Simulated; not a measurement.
## Strain and the gap of BaBrF (P4/nmm)

BaBrF (started from an entry of an open crystallographic database), relaxed with r2SCAN. The symmetry is P4/nmm (No. 129, tetragonal); a = 4.523 Å, c = 7.478 Å in the conventional setting, 25.50 Å³ an atom. Ba has 4 F at 2.67 Å and 5 Br at 3.41–3.44 Å; Br has 5 Ba at 3.41–3.44 Å and 4 F at 3.45 Å; F has 4 Ba at 2.67 Å and 4 Br at 3.45 Å.

The axes x, y and z are those of this cell:
```
CELL_PARAMETERS angstrom
4.52324 0.00000 0.00000
0.00000 4.52324 0.00000
0.00000 0.00000 7.47822
ATOMIC_POSITIONS crystal
Ba 0.50000 0.00000 0.19027
Ba 0.00000 0.50000 0.80973
Br 0.50000 0.00000 0.65074
Br 0.00000 0.50000 0.34926
F 0.00000 0.00000 0.00000
F 0.50000 0.50000 0.00000
```

Unstrained: With PBE the gap is 4.887 eV and direct, at Γ. The r2SCAN gap is direct at Γ: 5.401 eV. HSE06 gives a direct gap of 6.087 eV at Γ. Meshes: PBE 6×6×4, r2SCAN 6×6×4, HSE06 4×4×2. Strains are changes of length per length. After each strain the atoms were relaxed again with r2SCAN in this cell and within any symmetry left, so distortions that break it or need a larger cell weren't tested; points keep the names that they have in the unstrained zone. Spin-unpolarised throughout; all numbers are computed.

Changes of the least gap in eV (an overlap counts as a negative gap):

| strain | volume change (%) | space group | PBE | r2SCAN | HSE06 | energy rise, r2SCAN (meV/atom) |
| --- | --- | --- | --- | --- | --- | --- |
| uniaxial -5.21 % along z | -5.2 | P4/nmm | +0.021 | +0.014 | +0.030 | 12.9 |
| uniaxial -5.91 % along x | -5.9 | Pmmn | -0.279 | -0.280 | -0.289 | 21.8 |
| biaxial -4.95 % in x and y, z held | -9.7 | P4/nmm | -0.316 | -0.314 | -0.330 | 43.5 |

Uniaxial -5.21 % along z, other directions held. HSE06: the gap goes from 6.087 to 6.117 eV (+0.030 eV); with r2SCAN the top three valence levels at Γ, grouped 2+1 from the top over 33 meV, become 1+2 over 13 meV. Stress change with r2SCAN, compression positive: xx +2.09, yy +2.09, zz +3.41 GPa.

Uniaxial -5.91 % along x, other directions held. HSE06: the gap goes from 6.087 to 5.798 eV (-0.289 eV); with r2SCAN the top three valence levels at Γ, grouped 2+1 from the top over 33 meV, become 1+1+1 over 174 meV. Stress change with r2SCAN, compression positive: xx +4.84, yy +1.91, zz +2.34 GPa.

Biaxial -4.95 % in x and y, z held. HSE06: the gap goes from 6.087 to 5.757 eV (-0.330 eV); with r2SCAN the top three valence levels at Γ, grouped 2+1 from the top over 33 meV, become 2+1 over 92 meV. Stress change with r2SCAN, compression positive: xx +6.22, yy +6.22, zz +4.30 GPa.

The runs are scalar-relativistic, without spin-orbit coupling.

The meshes of the hybrids are coarse, so their gaps aren't converged to the digits shown.

The splittings at Γ are without spin-orbit coupling, which is tenths of an eV in such compounds, regroups them and changes the shifts of the gap.

Wall-clock times with 6 atoms in the input: PBE single point (4 runs), 2.7 to 4.1 s each; r2SCAN single point (4 runs), 6.1 to 8.7 s each; HSE06 single point (4 runs), 47 to 57 s each. They ran on 4 threads of Arm Neoverse V1. Launch command: `dft run input.yaml --threads 4 --pin off --max-ram 4608MiB --backend cpu --events-out ev --progress --plain --runs-dir out`. Each time covers all that its run computed. The hosts were shared, so the times are rough. The program was a development build.
